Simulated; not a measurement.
# Ag (Fm-3m): a series of runs, part 3 of 3

Earlier steps stand in the parts before.

### 6 Phonons, PBEsol

input.yaml

```yaml
crystal:
  lattice:
    - [0.0, 2.04275, 2.04275]
    - [2.04275, 0.0, 2.04275]
    - [2.04275, 2.04275, 0.0]
  atoms:
    - { symbol: Ag, position: [0.0, 0.0, 0.0] }
kpoints:
  mp_grid: { grid: [8, 8, 8] }
scf:
  occupations: { method: fermi_dirac, width: 0.05 }
hamiltonian:
  xc: pbesol
  pseudopotentials: { kind: all_electron, lapw: { basis_error: 0.001 } }
output: {}
phonons:
  method: fd
  supercell: [2, 2, 2]
  qpath:
    path:
      - [0.0, 0.0, 0.0]
      - [0.5, 0.0, 0.5]
      - [0.5, 0.25, 0.75]
      - [0.375, 0.375, 0.75]
      - [0.0, 0.0, 0.0]
      - [0.5, 0.5, 0.5]
    npoints: 8
```

Potentials or basis: all-electron LAPW, scalar-relativistic.

On the command line:

```bash
> dft run input.yaml --threads 1 --pin off --max-ram 3072MiB --backend cpu --events-out ev --progress --plain --runs-dir out
```

Log:

```text
Warning: RAYON_NUM_THREADS=1 ignored (pool sized by the plan → 1); use --threads N
LAPW: plane waves up to 8.226 Å⁻¹, error target 1.0e-3 eV per atom; small_component_spin mean_spin; Ag in spheres of 1.401 Å, 19 of its electrons in bands, Dirac shells [] (how accurate: hamiltonian.pseudopotentials.lapw.basis_error, Limitations)
Engine: dft, x86_64-unknown-linux-gnu
Pseudopotentials: kind: all_electron
Pseudopotential: Ag, LAPW, valence charge 19, lapw/all_electron/scalar/gaussian/Ag, Koelling and Harmon's equation, gaussian nucleus
Functional definition: PBEsol
  exchange = pbesol_x
  correlation = pbesol_c
Crystal: 8 atoms, lattice volume = 136.385 Å³
Basis set: ecut = 257.799384000632 eV, 1243 PW (Γ), exchange–correlation at level 2
Bands: 112, of which v1, the nominal top of the filled ones, is band 76 counted from 1 (75 counted from 0)
Symmetry: 384 space group operations
k-points: 8 of 64
Non-local potential: Ag, projectors of the file, none
Initial density: superposition of atomic densities (chi_scale 0.1, normalization cell)
Initial wavefunctions: plane waves of lowest kinetic energy (no species holds an atomic orbital)
Functional: x = pbesol(κ = 0.804, μ = 0.12345679012345678), c = pbesol(β = 0.046)
iter 1 solved again at ethr=3.66e-4 eV; its pass at ethr=1.00e-1 eV (dr2=5.56e-1 eV) is discarded
[... 43 lines left out ...]
  Σ components = -1156703.831176   (vs F -1156703.831176, Δ=0.00e0)
  Basis errors (estimates in eV, not in F): energy 2.2e-4 per atom: plane waves 2.2e-4 (1.1e-4 summed), levels above the bands 2.4e-166, relativity 2.4e-8, radial functions 6.5e-6, core shells 1.1e-6; eigenvalues (radial functions only) 2.8e-6; not estimated: angular momenta, meshes, grids; target (lapw.basis_error) 1.0e-3; muffin-tin radii Ag 1.401 Å
--- Forces (eV/Å), atoms counted from 1 ---
  atom   1  Ag     0.00000000     0.00000000     0.00000000
  atom   2  Ag     0.00000000     0.00000000    -0.00000000
  atom   3  Ag     0.00000000    -0.00000000    -0.00000000
  atom   4  Ag     0.00000000    -0.00000000     0.00000000
  atom   5  Ag     0.00000000    -0.00000000    -0.00000000
  atom   6  Ag     0.00000000     0.00000000     0.00000000
  atom   7  Ag     0.00000000    -0.00000000    -0.00000000
  atom   8  Ag     0.00000000    -0.00000000    -0.00000000
  max |Σ_I F_I| component: 6.07e-29 eV/Å
--- Band table (eV; the first three rows and the last of 8) ---
  k-point 0: bands = ["-73.2281", "-73.2106", "-73.2106", "-73.2106", "-73.2106", "-73.2049", "-73.2049", "-73.2049", "-36.8050", "-36.8050", "-36.8050", "-36.8050", "-36.7971", "-36.7971", "-36.7971", "-36.7034", "-36.7034", "-36.7034", "-36.7034", "-36.7034", "-36.7034", "-36.6648", "-36.6648", "-36.6648", "-36.6648", "-36.6648", "-36.6648", "-36.6648", "-36.6648", "-36.6397", "-36.6397", "-36.6397", "10.7651", "12.1971", "12.1971", "12.1971", "12.2292", "12.2292", "12.2292", "12.2292", "12.3454", "12.3454", "12.3454", "13.8435", "13.8435", "13.8435", "13.8435", "13.8435", "13.8435", "13.8435", "13.8435", "13.8648", "13.8648", "13.8648", "14.9176", "14.9176", "15.6913", "15.6913", "15.6913", "15.7217", "15.7217", "15.7217", "15.7217", "15.7217", "15.7217", "15.7217", "15.7217", "15.9309", "15.9309", "15.9309", "15.9309", "15.9309", "15.9309", "18.1400", "18.1400", "18.1400", "18.1400", "20.1397", "20.1397", "20.1397", "22.2043", "22.2043", "22.2043", "22.2043", "25.3314", "25.3314", "25.3314", "29.1896", "29.1896", "29.1896", "29.1896", "29.1896", "29.1896", "33.7070", "33.7070", "33.7070", "33.7070", "34.4364", "35.6883", "35.6883", "35.6883", "35.8130", "35.8130", "35.8130", "36.3430", "36.3430", "36.3430", "36.3430", "36.3430", "36.3430", "36.3430", "36.3430"]
  k-point 1: bands = ["-73.2255", "-73.2132", "-73.2098", "-73.2098", "-73.2098", "-73.2057", "-73.2057", "-73.2057", "-36.7952", "-36.7952", "-36.7952", "-36.7859", "-36.7859", "-36.7859", "-36.7810", "-36.7103", "-36.7103", "-36.7103", "-36.6978", "-36.6978", "-36.6978", "-36.6794", "-36.6794", "-36.6794", "-36.6705", "-36.6705", "-36.6705", "-36.6641", "-36.6612", "-36.6612", "-36.6434", "-36.6434", "11.2382", "12.3063", "12.4041", "12.4041", "12.4041", "12.4919", "12.4919", "12.4919", "12.5778", "12.5778", "12.5778", "13.6892", "13.6892", "13.6892", "13.7730", "13.9256", "13.9256", "13.9842", "13.9842", "14.0829", "14.0829", "14.0829", "14.8823", "14.8823", "14.8831", "14.8831", "14.8831", "15.3139", "15.3139", "15.3139", "15.4208", "15.4208", "15.4208", "15.4909", "15.4909", "15.7377", "15.7377", "15.7377", "15.8411", "15.8411", "15.8411", "16.0945", "18.8769", "18.8769", "18.8769", "19.9660", "19.9660", "19.9660", "22.8015", "22.8015", "22.8015", "25.0603", "26.5438", "26.5438", "26.5438", "27.5397", "27.5397", "27.5397", "30.0216", "30.0216", "30.0216", "33.0095", "33.0095", "33.0095", "34.0241", "34.1342", "34.7785", "34.7785", "34.7785", "34.9707", "34.9707", "34.9707", "35.5700", "35.5700", "35.5700", "35.5918", "37.0024", "37.0024", "38.1644", "38.1644"]
  k-point 2: bands = ["-73.2194", "-73.2194", "-73.2077", "-73.2077", "-73.2077", "-73.2077", "-73.2077", "-73.2077", "-36.7778", "-36.7778", "-36.7778", "-36.7778", "-36.7778", "-36.7778", "-36.7228", "-36.7228", "-36.7077", "-36.7077", "-36.7077", "-36.7077", "-36.7077", "-36.7077", "-36.6842", "-36.6842", "-36.6842", "-36.6842", "-36.6842", "-36.6842", "-36.6523", "-36.6523", "-36.6523", "-36.6523", "12.1812", "12.1812", "12.7155", "12.7155", "12.7155", "12.7155", "12.7155", "12.7155", "13.2894", "13.2894", "13.2894", "13.2894", "13.2894", "13.2894", "14.0622", "14.0622", "14.0683", "14.0683", "14.0683", "14.0683", "14.3325", "14.3325", "14.3325", "14.3325", "14.3325", "14.3325", "14.7114", "14.7114", "14.7114", "14.7114", "14.7114", "14.7114", "15.0415", "15.0415", "15.0415", "15.0415", "15.7794", "15.7794", "15.7794", "15.7794", "15.7794", "15.7794", "19.6018", "19.6018", "19.6018", "19.6018", "19.6018", "19.6018", "24.6799", "24.6799", "24.6799", "24.6799", "24.6799", "24.6799", "29.6983", "29.6983", "29.7575", "29.7575", "29.7575", "29.7575", "29.7575", "29.7575", "32.1501", "32.1501", "32.1501", "32.1501", "32.1501", "32.1501", "35.0472", "35.0472", "35.1477", "35.1477", "35.1477", "35.1477", "35.1477", "35.1477", "38.1416", "38.1416", "38.1416", "38.1416"]
  k-point 7: bands = ["-73.2148", "-73.2148", "-73.2148", "-73.2148", "-73.2065", "-73.2065", "-73.2065", "-73.2065", "-36.7597", "-36.7597", "-36.7597", "-36.7597", "-36.7389", "-36.7389", "-36.7389", "-36.7389", "-36.7376", "-36.7376", "-36.7376", "-36.7376", "-36.6859", "-36.6859", "-36.6859", "-36.6859", "-36.6832", "-36.6832", "-36.6832", "-36.6832", "-36.6632", "-36.6632", "-36.6632", "-36.6632", "12.9931", "12.9931", "12.9931", "12.9931", "13.1763", "13.1763", "13.1763", "13.1763", "13.2211", "13.2211", "13.2211", "13.2211", "13.5312", "13.5312", "13.5312", "13.5312", "13.5968", "13.5968", "13.5968", "13.5968", "13.9404", "13.9404", "13.9404", "13.9404", "14.7427", "14.7427", "14.7427", "14.7427", "14.8687", "14.8687", "14.8687", "14.8687", "14.9328", "14.9328", "14.9328", "14.9328", "15.5276", "15.5276", "15.5276", "15.5276", "16.1955", "16.1955", "16.1955", "16.1955", "21.0246", "21.0246", "21.0246", "21.0246", "25.5101", "25.5101", "25.5101", "25.5101", "26.4902", "26.4902", "26.4902", "26.4902", "30.4213", "30.4213", "30.4213", "30.4213", "30.6341", "30.6341", "30.6341", "30.6341", "30.7795", "30.7795", "30.7795", "30.7795", "34.7496", "34.7496", "34.7496", "34.7496", "37.7864", "37.7864", "37.7864", "37.7864", "38.2307", "38.2307", "38.2307", "38.2307"]
--- Phonons: 1 displaced member + reference (amplitude 0.01 Å, Σ member SCF iterations 8) ---
  symmetry images taken by strict's conditions (phonons.symmetry_images: auto; settled by no image being taken that strict refuses)
  ASR residual: 1.372e-5 → 0.000e0 eV/Å²; symmetrization residual: 3.553e-15 eV/Å²
  largest component of a force at the reference: 1.2e-29 eV/Å
  ASR residual per site (eV/Å²): 1.37e-5
  Γ frequencies (cm⁻¹): 0.00 0.00 0.00
  density of states and harmonic sums: on the 26×26×26 q-mesh, interpolated from the force constants of a 2×2×2 supercell (no non-analytic term)
  largest difference from the sums on the solved wave vectors: F 7.37e-2 eV, S 1.06e-4 and C_V 3.23e-5 eV/K
  zero-point energy: 0.020299 eV/cell   skipped modes (ω ≤ 0): 3   left out of the sums: 5.69e-5 of the cell's modes: C_V's classical limit lies that fraction below 3 k_B per atom; for a crystal, a wire or a layer, F and S can be off by more, and a phonons.interpolated_qmesh denser along its periods is the remedy for the sampling
```

phbands.tsv:

```text
# q_distance	omega_0_inv_cm	omega_1_inv_cm	omega_2_inv_cm	omega_0_thz	omega_1_thz	omega_2_thz
# format = dft-phbands/1
# lo_to_splitting: not included (the non-analytic LO-TO correction is not applied to the interpolated dynamical matrix; polar crystals: no LO-TO splitting at GAMMA, and LO and other optical branches, acoustic branches and sound speeds, and with them the density of states and the thermodynamics, can be off between the wave vectors that the force constants were sampled on, most near GAMMA; a larger extent of the force constants narrows that region and is not shown to mend the acoustic slopes)
0.000000	0.000000	0.000000	0.000000	0.000000	0.000000	0.000000
0.192240	21.918000	21.918000	32.741569	0.657085	0.657085	0.981568
0.384481	42.826486	42.826486	64.113080	1.283906	1.283906	1.922062
0.576721	61.809322	61.809322	92.834282	1.852997	1.852997	2.783102
0.768962	78.116660	78.116660	117.789036	2.341879	2.341879	3.531226
0.961202	91.202149	91.202149	138.072839	2.734172	2.734172	4.139320
[... 33 lines left out ...]
5.647232	73.400528	73.400528	166.830172	2.200492	2.200492	5.001443
5.813717	74.838530	74.838530	170.098568	2.243603	2.243603	5.099427
```

phdos.tsv:

```text
# omega_inv_cm	omega_thz	g_bin_mean(omega)[modes/inv_cm]
# format = dft-phdos/2
# interpolated_qmesh = 26 26 26
# force_constants_supercell = 2 2 2
# lo_to_splitting: not included (the non-analytic LO-TO correction is not applied to the interpolated dynamical matrix; polar crystals: no LO-TO splitting at GAMMA, and LO and other optical branches, acoustic branches and sound speeds, and with them the density of states and the thermodynamics, can be off between the wave vectors that the force constants were sampled on, most near GAMMA; a larger extent of the force constants narrows that region and is not shown to mend the acoustic slopes)
# g_bin_mean(omega): the modes in a bin one row spacing wide, centred on omega, divided by that spacing. A flat band (one whose frequency is the same at every q-point) is counted whole in the row whose bin holds it (on the edge of two bins, in the lower row). The modes of the run's own cell are the sum of g_bin_mean times the row spacing in inv_cm (a plain sum, not the trapezoid rule); for a one-atom cell on a GAMMA-only q-mesh every row is zero, so that sum is 0, not 3
0.000000	0.000000	6.357395e-9
0.340197	0.010199	1.652923e-7
0.680394	0.020398	6.230247e-7
1.020591	0.030597	1.385912e-6
1.360789	0.040795	2.453955e-6
1.700986	0.050994	3.827152e-6
[... 493 lines left out ...]
169.758371	5.089228	9.983302e-4
170.098568	5.099427	3.839731e-5
```

Run time: 2.2 min. Hardware: 1 thread of Intel Xeon Platinum 8259CL at 2.50GHz (Skylake/Cascade Lake), shared host; peak memory 0.84 GiB.

Caveat: the k mesh is thin for a metal, which can move the energy by tens of meV per atom; a metal's response needs a denser mesh.

### 7 The runs side by side

```tsv
task	level	potentials or basis	spin	k mesh	cutoff (eV)	phonon path	pressure (GPa)
band structure	PBE	all-electron LAPW, scalar-relativistic	off	11 × 11 × 11	240	-	4.4
band structure	revPBE	all-electron LAPW, scalar-relativistic	off	11 × 11 × 11	240	-	7.4
band structure	r2SCAN	all-electron LAPW, scalar-relativistic	off	11 × 11 × 11	240	-	1.2
band structure	PBE	all-electron LAPW, relativistic spinors	SOC, no magnetisation	8 × 8 × 8	240	-	5.1
phonons	PBEsol	all-electron LAPW, scalar-relativistic	off	8 × 8 × 8	258	["G", "X", "W", "K", "G", "L"]	-
```

Alike in all rows: cell as given; smearing fermi-dirac 0.05 eV; basis error allowed 0.001 eV/atom.

Caveats: the k mesh is thin for a metal, which can move the energy by tens of meV per atom (some runs); a metal's response needs a denser mesh (some runs).

Compare energies only between runs with the same functional and basis.
